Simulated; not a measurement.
**CsO: a single-point run**

Wanted: a converged single-point run for CsO, and a check of what comes out. The structure is shown as the input types it.

Method: density functional or hybrid calculation with the settings of its input, plane waves (as first typed).

## 1. The system as given

The structure is orthorhombic, space group Immm (No. 71). The conventional cell has a = 4.316 Å, b = 6.456 Å, c = 7.548 Å, α = 90.00°, β = 90.00°, γ = 90.00°. Cs (site symmetry mm2) is surrounded by 6 O at 2.94 to 3.13 Å. O (site symmetry m2m) is surrounded by 1 O at 1.50 Å.

Structure file:

```
CELL_PARAMETERS angstrom
-2.15795 3.22788 3.77416
2.15795 -3.22788 3.77416
2.15795 3.22788 -3.77416
ATOMIC_POSITIONS crystal
Cs 0.25415 0.25415 0.00000
Cs 0.74585 0.74585 0.00000
O 0.61592 0.00000 0.61592
O 0.38408 0.00000 0.38408
```

## 2. The run

input.yaml

```yaml
crystal:
  lattice:
    - [-2.1579538399, 3.2278751397, 3.7741585469]
    - [2.1579538399, -3.2278751397, 3.7741585469]
    - [2.1579538399, 3.2278751397, -3.7741585469]
  atoms:
    - { symbol: Cs, position: [0.2541453473, 0.2541453473, 0.0] }
    - { symbol: Cs, position: [0.7458546527, 0.7458546527, 0.0] }
    - { symbol: O, position: [0.6159205947, 0.0, 0.6159205947] }
    - { symbol: O, position: [0.3840794053, 0.0, 0.3840794053] }
kpoints:
  mp_grid: { grid: [6, 6, 6] }
hamiltonian:
  xc: pbe
scf:
  occupations: { method: fixed }
  n_extra_bands: 5
  max_iter: 92
output:
  forces: true
  stress: true
  eigenvalues: true
basis:
  ecutwfc: 160
```

The run is started by

```bash
$ dft run input.yaml --threads 4 --pin off --max-ram 4608MiB --backend cpu --events-out ev --progress --plain --runs-dir out
```

**Question.** How will this run end, and is anything wrong with its input?

This run ends as converged, with warnings (cutoff below recommended, metallic iterate). It gives a largest force of 3.5 eV/Å, which is large; a structure far from rest gives such values too, whatever the setting.

The suspect setting: basis.ecutwfc is 160. The basis cutoff is far too low: the plane waves can't represent the orbitals near the cores. The potentials' recommended cutoff is 420 eV.

To check: delete basis.ecutwfc (the default then holds).

Time and hardware: of two timed runs behind this (inputs of 4 atoms), the shorter took 0.66 s of wall time and the longer 1.4 s, on 4 threads of Arm Neoverse V2. For example: PBE single point, 1.4 s. The hosts were shared, and the program was a development build.
